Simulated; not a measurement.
# GdBi (Fm-3m): further runs

Runs on GdBi. Level: PBE. Tasks: single point.

Everything below comes from runs of the program. Logs are shortened: lines on timing, memory, paths and dates and some standing lists are left out, and cuts for length are marked.

### Step 1. The crystal as given

The structure is cubic, space group Fm-3m (No. 225). The conventional cell has a = 6.388 Å, b = 6.388 Å, c = 6.388 Å, α = 90.00°, β = 90.00°, γ = 90.00°. Bi (site symmetry m-3m) is surrounded by 6 Gd at 3.19 Å. Around Gd (site symmetry m-3m) lie 6 Bi at 3.19 Å.

The cell is a database's computed one.

### Step 2. Single point, PBE

The input, input.yaml:

```yaml
crystal:
  lattice:
    - [0.0, 3.1941487437, 3.1941487437]
    - [3.1941487437, 0.0, 3.1941487437]
    - [3.1941487437, 3.1941487437, 0.0]
  atoms:
    - { symbol: Bi, position: [0.5, 0.5, 0.5] }
    - { symbol: Gd, position: [0.0, 0.0, 0.0] }
hamiltonian:
  xc: pbe
  pseudopotentials: { kind: paw }
kpoints:
  mp_grid: { grid: [7, 7, 7] }
scf:
  occupations: { method: fermi_dirac, width: 0.05 }
output:
  forces: true
  stress: true
  eigenvalues: true
  write_density: true
  write_potential: true
  elf: true
  volumetric_format: npy
```

Potentials or basis: built-in PAW.

Started as:

```sh
> dft run input.yaml --threads 2 --pin off --max-ram 5632MiB --backend cpu --events-out ev --progress --plain --runs-dir out
```

Log:

```text
Warning: RAYON_NUM_THREADS=2 ignored (pool sized by the plan → 2); use --threads N
band count auto-derived: 23 (N_el = 33.0; filled up to band 17; 21 by the electrons, moments and atoms)
Engine: dft, x86_64-unknown-linux-gnu
Pseudopotentials: kind: paw
Pseudopotential: Bi, paw, valence charge 15, recommended cutoff 420 eV (normal), Bi.paw
Pseudopotential: Gd, paw, valence charge 18, recommended cutoff 420 eV (normal), Gd.paw
Functional definition: PBE
  parameter kappa = 0.804
  parameter beta = 0.06672455060314922
  exchange = pbe_x(kappa = kappa, mu = beta*pi^2/3)
  correlation = pbe_c(beta = beta)
Crystal: 2 atoms, lattice volume = 65.177 Å³
Basis set: ecut = 420 eV, 1243 PW (Γ), exchange–correlation on 64×64×64 points (8 copies of the dense FFT grid, shifted against one another)
Bands: 23, of which v1, the nominal top of the filled ones, is band 17 counted from 1 (16 counted from 0)
Symmetry: 48 space group operations
Space group: Fm-3m (ITA 225), of the structure as read, at distance tolerance 4.0e-5 Å
k-points: 20 of 343
Non-local potential: Bi, projectors of the file, l = 0: 2, l = 1: 2, l = 2: 2, l = 3: 2
Non-local potential: Gd, projectors of the file, l = 0: 3, l = 1: 2, l = 2: 2, l = 3: 3
PAW form: soft (Blöchl's): semilocal exchange-correlation on the pseudo side does not see the compensation charge
PAW one-centre angular grid: Bi, 590 points (default); XC on 64 Gauss nodes
PAW one-centre angular grid: Gd, 590 points (default); XC on 64 Gauss nodes
Initial density: superposition of atomic densities (neutral atoms: chi_scale 0, normalization atom), corrected by the library's trained network
Initial wavefunctions: pseudopotential atomic-orbital guess
Functional: x = pbe(κ = 0.804, μ = 0.2195149727645171), c = pbe(β = 0.06672455060314922)
SCF iter   1: F=—  HF=-21723.076109 eV  |F-HF|=—  |Δ(HF+E_count)|=         —  Δρ=9.92e-3  dr2=7.36e-2  ethr=1.77e-3  ⟨swp⟩=6.0  Hψ=1988  notcnv=0
preconditioner: auto → Kerker (q_TF=auto, 2.436 Å⁻¹)  [metal: Δε(μ)=0.001 eV  Ē_g=13.080 eV  σ=0.050 eV  W_gap=0.01  n_scr=14 (ndim 8)  ℏωp=25.6 eV  f_vac=0.000  D(μ)=54.44/eV (n_scr^D=2084)]
SCF iter   2: F=—  HF=-21723.072719 eV  |F-HF|=—  |Δ(HF+E_count)|=   3.39e-3  Δρ=5.08e-3  dr2=2.09e-2  ethr=2.23e-4  ⟨swp⟩=1.4  Hψ=633  notcnv=0
SCF iter   3: F=—  HF=-21723.071593 eV  |F-HF|=—  |Δ(HF+E_count)|=   1.13e-3  Δρ=1.12e-3  dr2=3.95e-4  ethr=6.33e-5  ⟨swp⟩=1.0  Hψ=459  notcnv=0  defer=1
SCF iter   4: F=—  HF=-21723.072167 eV  |F-HF|=—  |Δ(HF+E_count)|=   5.74e-4  Δρ=2.77e-3  dr2=8.92e-4  ethr=1.20e-6  ⟨swp⟩=2.2  Hψ=719  notcnv=0  defer=1
SCF iter   5: F=—  HF=-21723.071708 eV  |F-HF|=—  |Δ(HF+E_count)|=   4.59e-4  Δρ=7.81e-4  dr2=8.56e-5  ethr=1.20e-6  ⟨swp⟩=2.0  Hψ=497  notcnv=0  defer=1
SCF iter   6: F=—  HF=-21723.071827 eV  |F-HF|=—  |Δ(HF+E_count)|=   1.19e-4  Δρ=6.16e-4  dr2=3.22e-5  ethr=2.59e-7  ⟨swp⟩=2.0  Hψ=646  notcnv=0  defer=1
SCF iter   7: F=—  HF=-21723.071865 eV  |F-HF|=—  |Δ(HF+E_count)|=   3.86e-5  Δρ=6.39e-4  dr2=3.03e-5  ethr=9.76e-8  ⟨swp⟩=2.0  Hψ=504  notcnv=0  defer=1
SCF iter   8: F=—  HF=-21723.071771 eV  |F-HF|=—  |Δ(HF+E_count)|=   9.48e-5  Δρ=5.29e-4  dr2=1.99e-5  ethr=9.18e-8  ⟨swp⟩=1.0  Hψ=459  notcnv=0  defer=1
SCF iter   9: F=—  HF=-21723.071607 eV  |F-HF|=—  |Δ(HF+E_count)|=   1.63e-4  Δρ=3.70e-4  dr2=9.91e-6  ethr=6.03e-8  ⟨swp⟩=1.0  Hψ=459  notcnv=0  defer=1
SCF iter  10: F=—  HF=-21723.071478 eV  |F-HF|=—  |Δ(HF+E_count)|=   1.30e-4  Δρ=1.40e-4  dr2=1.44e-6  ethr=3.00e-8  ⟨swp⟩=2.0  Hψ=659  notcnv=0  defer=1
SCF iter  11: F=—  HF=-21723.071457 eV  |F-HF|=—  |Δ(HF+E_count)|=   2.10e-5  Δρ=1.85e-5  dr2=8.32e-8  ethr=3.03e-10  ⟨swp⟩=7.7  Hψ=3632  notcnv=0
SCF iter  12: F=-21723.071457 eV  HF=-21723.071457 eV  |F-HF|=1.14e-8  |Δ(HF+E_count)|=   4.91e-8  Δρ=4.74e-6  dr2=1.51e-8  ethr=2.52e-10  ⟨swp⟩=8.8  Hψ=3263  notcnv=0
SCF 1 converged in 12 iterations: F = -21723.071457 eV  dr2 = 1.51e-8
Following the negative reading down, search 1: the free energy F (with its fill's electron-count term) along its direction. At the converged state itself: F - F(close) = +3.638e-12 eV
  point 1 (+, 4.0e-4 eV away): F - F(close) = -2.278e-5 eV
  point 2 (+, 1.6e-3 eV away): F - F(close) = -9.140e-5 eV
  point 3 (+, 6.4e-3 eV away): F - F(close) = -3.641e-4 eV
  point 4 (+, 2.6e-2 eV away): F - F(close) = -1.418e-3 eV
  point 5 (+, 1.0e-1 eV away): F - F(close) = -4.995e-3 eV
  point 6 (+, 4.1e-1 eV away): F - F(close) = -9.498e-3 eV
  point 7 (+, 1.6e0 eV away): F - F(close) = +6.499e-2 eV
  point 8 (-, 2.6e-2 eV away): F - F(close) = -1.412e-3 eV
  point 9 (-, 1.0e-1 eV away): F - F(close) = -5.096e-3 eV
  point 10 (-, 4.1e-1 eV away): F - F(close) = -1.330e-2 eV
  point 11 (-, 1.6e0 eV away): F - F(close) = +1.525e-2 eV
Initial density: handed on by an earlier stage of this run
Initial wavefunctions: those handed on with the density
iter 1 solved again at ethr=1.64e-3 eV; its pass at ethr=3.10e-3 eV (dr2=5.41e-1 eV) is discarded
SCF iter   1: F=—  HF=-21723.117785 eV  |F-HF|=—  |Δ(HF+E_count)|=         —  Δρ=2.74e-2  dr2=5.36e-1  ethr=1.64e-3  ⟨swp⟩=1.0  Hψ=2255  notcnv=0
preconditioner: auto → Kerker (q_TF=auto, 2.436 Å⁻¹)  [metal: Δε(μ)=0.001 eV  Ē_g=13.328 eV  σ=0.050 eV  W_gap=0.01  n_scr=14 (ndim 8)  ℏωp=25.6 eV  f_vac=0.000  D(μ)=39.84/eV (n_scr^D=1242)]
SCF iter   2: F=—  HF=-21723.097084 eV  |F-HF|=—  |Δ(HF+E_count)|=   2.07e-2  Δρ=1.44e-2  dr2=1.56e-1  ethr=1.63e-3  ⟨swp⟩=1.3  Hψ=472  notcnv=0
SCF iter   3: F=—  HF=-21723.092175 eV  |F-HF|=—  |Δ(HF+E_count)|=   4.91e-3  Δρ=6.02e-3  dr2=1.20e-2  ethr=4.73e-4  ⟨swp⟩=1.2  Hψ=471  notcnv=0
SCF iter   4: F=—  HF=-21723.089693 eV  |F-HF|=—  |Δ(HF+E_count)|=   2.48e-3  Δρ=2.29e-3  dr2=2.23e-3  ethr=3.64e-5  ⟨swp⟩=1.0  Hψ=476  notcnv=0
SCF iter   5: F=—  HF=-21723.090247 eV  |F-HF|=—  |Δ(HF+E_count)|=   5.54e-4  Δρ=1.79e-3  dr2=1.43e-3  ethr=6.76e-6  ⟨swp⟩=1.6  Hψ=478  notcnv=0
SCF iter   6: F=—  HF=-21723.090683 eV  |F-HF|=—  |Δ(HF+E_count)|=   4.36e-4  Δρ=9.81e-4  dr2=4.40e-4  ethr=4.33e-6  ⟨swp⟩=1.0  Hψ=476  notcnv=0
SCF iter   7: F=—  HF=-21723.090953 eV  |F-HF|=—  |Δ(HF+E_count)|=   2.70e-4  Δρ=2.36e-4  dr2=1.93e-5  ethr=1.33e-6  ⟨swp⟩=1.0  Hψ=516  notcnv=0
SCF iter   8: F=—  HF=-21723.090950 eV  |F-HF|=—  |Δ(HF+E_count)|=   3.45e-6  Δρ=4.82e-5  dr2=1.45e-6  ethr=5.84e-8  ⟨swp⟩=2.6  Hψ=829  notcnv=0
SCF iter   9: F=-21723.090950 eV  HF=-21723.090950 eV  |F-HF|=3.20e-8  |Δ(HF+E_count)|=   5.11e-7  Δρ=1.01e-5  dr2=6.01e-8  ethr=3.03e-10  ⟨swp⟩=7.3  Hψ=3511  notcnv=0
SCF 2 converged in 9 iterations: F = -21723.090950 eV  dr2 = 6.01e-8
The result is that of the SCF that stage 1 started: 0.019 eV lower in free energy than the state whose close was followed first; 12 iterations were spent on what was left
SCF converged after 9 iterations
Free energy (F): -21723.090950 eV
Harris-Foulkes:  -21723.090950 eV  (|F-HF|=3.20e-8)
Internal energy: -21722.820983 eV  (E = F + TS)
E sigma→0 (E₀):  -21722.955967 eV
Entropy (-TS):   -0.269967 eV (-134.984 meV/atom)
Fermi energy:    10.890705 eV
--- Per-component energies (eV) ---
  E_band       = -91.209943
  E_kinetic    = 701.271127
  E_local      = -3715.752305  (includes V_loc(G=0)·N_el)
  E_nonlocal   = 868.739005
  E_hartree    = 1422.597663
  E_xc         = -379.992902
  E_vxc        = -391.719342  (∫ρ·V_xc dr)
  E_paw        = -17119.631071  (= ΣΔE_a)
  E_vpaw       = -398.938483  (= ΣTr[D̂ρ^β])
  E_aug_tail   = -0.000442  (compensation charges beyond the density's cutoff)
  E_ewald      = -3500.052059
  E_smearing   = -0.269967  (= −TS)
  E_closure    = 0.000000  (closes the sum)
  Σ components = -21723.090950   (vs F -21723.090950, Δ=0.00e0)
--- Forces (eV/Å), atoms counted from 1 ---
  atom   1  Bi     0.00000000    -0.00000000    -0.00000000
  atom   2  Gd    -0.00000000     0.00000000    -0.00000000
  max |Σ_I F_I| component: 1.74e-28 eV/Å
--- Stress (GPa, compression-positive) ---
        1.002047       0.000000      -0.000000
       -0.000000       1.002047       0.000000
        0.000000       0.000000       1.002047
  P = ⅓ Tr σ = 1.0020 GPa (10.020 kbar)
--- Band table (eV; the first three rows and the last of 20) ---
  k-point 0: bands = ["-31.2143", "-10.7900", "-10.7900", "-10.7409", "-10.7409", "-10.7409", "-9.2159", "-9.2159", "-9.2159", "0.2362", "10.5647", "10.5647", "10.5647", "10.7979", "10.7979", "10.7979", "10.9486", "12.6143", "12.6143", "12.6143", "12.9846", "12.9846", "12.9846"]
  k-point 1: bands = ["-31.2136", "-10.8044", "-10.8044", "-10.7421", "-10.7396", "-10.7396", "-9.2413", "-9.1981", "-9.1981", "0.4080", "10.0552", "10.4937", "10.4937", "10.7844", "10.7844", "10.7985", "10.9501", "11.3035", "11.7137", "11.7137", "13.2257", "13.3222", "13.3222"]
  k-point 2: bands = ["-31.2119", "-10.8363", "-10.8363", "-10.7450", "-10.7360", "-10.7360", "-9.2967", "-9.1591", "-9.1591", "0.8340", "8.5689", "10.1788", "10.1788", "10.7590", "10.7590", "10.8000", "10.9232", "11.0204", "11.0848", "11.0848", "13.5064", "13.9626", "13.9626"]
  k-point 19: bands = ["-31.2095", "-10.8372", "-10.7934", "-10.7398", "-10.7362", "-10.7267", "-9.2874", "-9.2773", "-9.1887", "1.1578", "8.8262", "9.1727", "9.7234", "10.7453", "10.7534", "10.8610", "10.8934", "10.9064", "10.9441", "11.0287", "13.6275", "14.5917", "15.1295"]
```

It took 4.7 s on 2 threads of Intel Xeon 6975P-C (Granite Rapids), shared host; peak memory 0.43 GiB.

What came out:

| Property | Result |
| --- | --- |
| Free energy | -21723.0910 eV |
| Pressure | 1.0 GPa |
| Band gap on the k mesh | none (metal or under the smearing width) |

Levels at points of the mesh, in eV from the Fermi level:
| k point | band 12 | band 13 | band 14 | band 15 | band 16 | band 17 | band 18 | band 19 | band 20 | band 21 |
| --- | --- | --- | --- | --- | --- | --- | --- | --- | --- | --- |
| (0.00, 0.00, 0.00) | -0.33 | -0.33 | -0.09 | -0.09 | -0.09 | 0.06 | 1.72 | 1.72 | 1.72 | 2.09 |

Caveat: spin-orbit coupling is left out, which moves the levels of the heavy elements; without U or exact exchange the f levels are misplaced, which can close gaps and shift moments and volumes. Spin polarisation is off, so any magnetic state and its effect on volume and gap are missing.

### Step 3. Single point, PBE, collinear spin, ferromagnetic start

Changes to input.yaml since step 2:

```diff
@@ -7,3 +7,3 @@
     - { symbol: Bi, position: [0.5, 0.5, 0.5] }
-    - { symbol: Gd, position: [0.0, 0.0, 0.0] }
+    - { symbol: Gd, position: [0.0, 0.0, 0.0], spin: 7.0 }
 hamiltonian:
@@ -11,2 +11,4 @@
   pseudopotentials: { kind: paw }
+magnetization:
+  spin_polarized: true
 kpoints:
```

Potentials or basis: built-in PAW.

Started as:

```sh
> dft run input.yaml --threads 2 --pin off --max-ram 5632MiB --backend cpu --events-out ev --progress --plain --runs-dir out
```

Run time: 3.7 s. Hardware: 2 threads of Intel Xeon 6975P-C (Granite Rapids), shared host; peak memory 0.46 GiB.

Results (log left out):

```
Free energy            : -21730.6311 eV
Pressure               : 0.4 GPa
Band gap on the k mesh : none (metal or under the smearing width)
Net moment             : 6.99 μB per cell
Absolute moment        : 7.09 μB per cell
Site moments           : Bi -0.05; Gd +6.95 μB
```

Levels at points of the mesh, in eV from the Fermi level:
Spin up:
```
           k point  band 16  band 17  band 18  band 19  band 20  band 21  band 22  band 23  band 24
(0.00, 0.00, 0.00)    -4.73    -4.73     0.97     0.97     0.97     1.03     1.03     1.03     1.67
```
Spin down:
| k point | band 9 | band 10 | band 11 | band 12 | band 13 | band 14 | band 15 | band 16 | band 17 | band 18 |
| --- | --- | --- | --- | --- | --- | --- | --- | --- | --- | --- |
| (0.00, 0.00, 0.00) | -20.52 | -10.95 | -0.17 | -0.17 | -0.17 | 0.33 | 0.47 | 0.47 | 0.47 | 1.61 |

Caveat: spin-orbit coupling is left out, which moves the levels of the heavy elements; without U or exact exchange the f levels are misplaced, which can close gaps and shift moments and volumes. The state reached can hang on the start; a lower one may exist.

### Step 4. Single point, PBE, collinear spin, random start

Changes to input.yaml since step 3:

```diff
@@ -7,3 +7,3 @@
     - { symbol: Bi, position: [0.5, 0.5, 0.5] }
-    - { symbol: Gd, position: [0.0, 0.0, 0.0], spin: 7.0 }
+    - { symbol: Gd, position: [0.0, 0.0, 0.0], spin: 0.21 }
 hamiltonian:
@@ -21,5 +21 @@
   eigenvalues: true
-  write_density: true
-  write_potential: true
-  elf: true
-  volumetric_format: npy
```

Started as:

```sh
> dft run input.yaml --threads 2 --pin off --max-ram 5632MiB --backend cpu --events-out ev --progress --plain --runs-dir out
```

Wall time 2.3 s (2 threads of Intel Xeon 6975P-C (Granite Rapids), shared host); peak memory 0.46 GiB.

The run converged. Its results:

| Property | Result |
| --- | --- |
| Free energy | -21730.6311 eV |
| Pressure | 0.4 GPa |
| Band gap on the k mesh | none (metal or under the smearing width) |
| Net moment | 6.99 μB per cell |
| Absolute moment | 7.09 μB per cell |
| Site moments | Bi -0.05; Gd +6.95 μB |

Levels at points of the mesh, in eV from the Fermi level:
Spin up:
```
           k point  band 16  band 17  band 18  band 19  band 20  band 21  band 22  band 23
(0.00, 0.00, 0.00)    -4.73    -4.73     0.97     0.97     0.97     1.03     1.03     1.03
```
Spin down:
| k point | band 11 | band 12 | band 13 | band 14 | band 15 | band 16 |
| --- | --- | --- | --- | --- | --- | --- |
| (0.00, 0.00, 0.00) | -0.17 | -0.17 | -0.17 | 0.33 | 0.47 | 0.47 |

Caveat: spin-orbit coupling is left out, which moves the levels of the heavy elements; without U or exact exchange the f levels are misplaced, which can close gaps and shift moments and volumes. The state reached can hang on the start; a lower one may exist.

### Step 5. The runs side by side

| spin | gap on the mesh (eV) | pressure (GPa) | moment (μB) |
| --- | --- | --- | --- |
| off | none | 1.0 | - |
| collinear, ferromagnetic start | none | 0.4 | 6.99 |
| collinear, random start | none | 0.4 | 6.99 |

Alike in all rows: task single point; level PBE; potentials or basis built-in PAW; cell as given; k mesh 7 × 7 × 7; cutoff (eV) 420; smearing fermi-dirac 0.05 eV.

Every run on the cell as given and a fine mesh finds a metal.

Caveats: spin-orbit coupling is left out, which moves the levels of the heavy elements; without U or exact exchange the f levels are misplaced, which can close gaps and shift moments and volumes.

Absolute energies hang on the potentials; compare differences alone.
